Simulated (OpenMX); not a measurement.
Crystal: ScTe.

```xyz
4
Lattice="4.1220 0.0000 0.0000 -2.0610 3.5698 0.0000 0.0000 0.0000 6.7350" Properties=species:S:1:pos:R:3 pbc="T T T"
Te    2.0610    1.1899    5.0513
Te    0.0000    2.3798    1.6838
Sc    0.0000    0.0000    3.3675
Sc    0.0000    0.0000    0.0000
```

- Program: OpenMX 3.8.5
- Task: single point
- Functional: PBE
- Potentials or basis: OpenMX 2013 PBE set, Te7.0-s3p2d2f1, Sc7.0-s3p2d2, grid cutoff 500 Ry
- k mesh: 9 × 9 × 5
- Occupations: fermi-dirac, width 0.05 eV
- Spin: no spin polarisation

On this cell: pressure 3.8 GPa; largest force 0.014 eV/Å; band gap on the k mesh none (metal or under the smearing width).

The same run follows on a disturbed copy (atoms moved at random, drawn with an rms of 0.05 Å):

```
Te Sc
1.0
     4.12200    0.00000    0.00000
    -2.06100    3.56976    0.00000
     0.00000    0.00000    6.73500
Te Sc
2 2
Direct
  0.66142 0.33105 0.75545
  0.33520 0.66607 0.25036
  0.00257 0.99213 0.49340
  0.01068 0.01572 0.00298
```

Q: What does the disturbed cell give?

A: The energy (extrapolated to zero smearing) moves by +9.7 meV/atom; pressure 3.9 GPa; largest force 0.533 eV/Å; band gap on the k mesh none (metal or under the smearing width).

Forces in eV/Å, atoms in the order of the input:
```
Te   0.231  0.163 -0.348
Te   0.063  0.096 -0.011
Sc  -0.182  0.182  0.466
Sc  -0.107 -0.440 -0.119
```

Caveats: the basis of atomic orbitals isn't converged, which shifts pressures, moduli and gaps.

Of two timed runs behind this (PBE single point; inputs of 4 atoms), the shorter took 4.1 min of wall time and the longer 4.6 min, on one thread of Arm Neoverse V1. Launch command: `openmx ScTe.dat -nt 1 > ScTe.std`. The hosts were shared with other jobs.
